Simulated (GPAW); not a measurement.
Input of a GPAW 26.7.0 run:

run.py

```python
from ase.eos import EquationOfState
from ase.io import Trajectory, read
from ase.units import GPa
from gpaw import GPAW, PW

atoms = read('POSCAR')

traj = Trajectory('eos.traj', 'w')
volumes, energies = [], []
for x in [0.94, 0.96, 0.98, 1.0, 1.02, 1.04, 1.06]:
    a = atoms.copy()
    a.set_cell(atoms.cell * x**(1 / 3), scale_atoms=True)
    calc = GPAW(mode=PW(800),
                xc={'name': 'vdW-DF2', 'backend': 'libvdwxc'},
                kpts={'size': (6, 6, 6), 'gamma': True},
                occupations={'name': 'fermi-dirac', 'width': 0.05},
                nbands=37,
                convergence={'density': 1e-05, 'energy': 1e-05},
                maxiter=150,
                txt=f'eos-{x:.2f}.txt')
    a.calc = calc
    energies.append(a.get_potential_energy(force_consistent=True))
    volumes.append(a.get_volume())
    calc.write(f'eos-{x:.2f}.gpw')
    traj.write(a)
    print(f'{x:.2f} {volumes[-1]:10.4f} A^3 {energies[-1]:14.6f} eV', flush=True)

v0, e0, B = EquationOfState(volumes, energies, eos='birchmurnaghan').fit()
print(f'V0 = {v0:.4f} A^3, E0 = {e0:.6f} eV, B0 = {B / GPa:.2f} GPa')
```

The input POSCAR:

```
Cu3N
1.0
    3.8070000000      0.0000000000      0.0000000000
    0.0000000000      3.8070000000      0.0000000000
    0.0000000000      0.0000000000      3.8070000000
Cu N
3 1
Direct
    0.0000000000      0.0000000000      0.5000000000
    0.0000000000      0.5000000000      0.0000000000
    0.5000000000      0.0000000000      0.0000000000
    0.0000000000      0.0000000000      0.0000000000
```

Potentials or basis: GPAW PAW data sets (gpaw-data 1.2.1), pw.

The run is started by

```console
$ OMP_NUM_THREADS=1 python run.py
```

Estimate the bulk modulus.

88 GPa (rough).

Predict the equilibrium volume.

15.64 Å³/atom (rough: see the caveat).

Energy against volume, from the lowest point:
| volume (Å³/atom) | energy (meV/atom) |
| --- | --- |
| 12.966 | 158.49 |
| 13.242 | 117.67 |
| 13.518 | 83.52 |
| 13.794 | 55.15 |
| 14.070 | 32.33 |
| 14.346 | 13.67 |
| 14.622 | 0.00 |

Caveat: with these Cu and Au data sets, volumes or pressures lay over 1.5 % or 2 GPa off other programs in two to four cells of ten; the minimum lies near or beyond the end of the volumes run; the PAW data sets were made with another functional, which shifts forces and pressure a little; the run has no spin polarisation.

Run time: the vdW-DF2 equation of state behind this (4 atoms in its input) needed 3.8 min (wall time) on one thread of Arm Neoverse V2. The host was shared with other jobs.
